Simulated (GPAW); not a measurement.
AlAs, 2 atoms in the cell. It takes space group F-43m (No. 216, cubic). The conventional cell has a = 5.661 Å, b = 5.661 Å, c = 5.661 Å, α = 90.00°, β = 90.00°, γ = 90.00°. Around As (site symmetry -43m) lie 4 Al at 2.45 Å. Around Al (site symmetry -43m) lie 4 As at 2.45 Å. 

| Quantity | Value |
| --- | --- |
| Program | GPAW 26.7.0 |
| Task | band structure |
| Functional | r2SCAN |
| Potentials or basis | GPAW PAW data sets (gpaw-data 1.2.1) |
| Cutoff | 600 eV |
| Basis | pw |
| k mesh | 8 × 8 × 8 |
| Occupations | fermi-dirac, width 0.05 eV |
| Spin | no spin polarisation |
| Maxiter | 150 |
| Band path | GXWKGLUWLK,UX |
| Band points | 100 |

Potentials or basis: GPAW PAW data sets (gpaw-data 1.2.1), pw.

Command:

```sh
$ OMP_NUM_THREADS=1 python run.py
```

Hardware: 1 thread of Arm Neoverse V2, with other jobs on the host.

How long does it take, and how much memory?

It took 87 s on 1 thread of Arm Neoverse V2, on a shared host, peak memory 0.31 GiB. Counts: scf iterations 14, plane waves 1540, bands 11, k points 29.
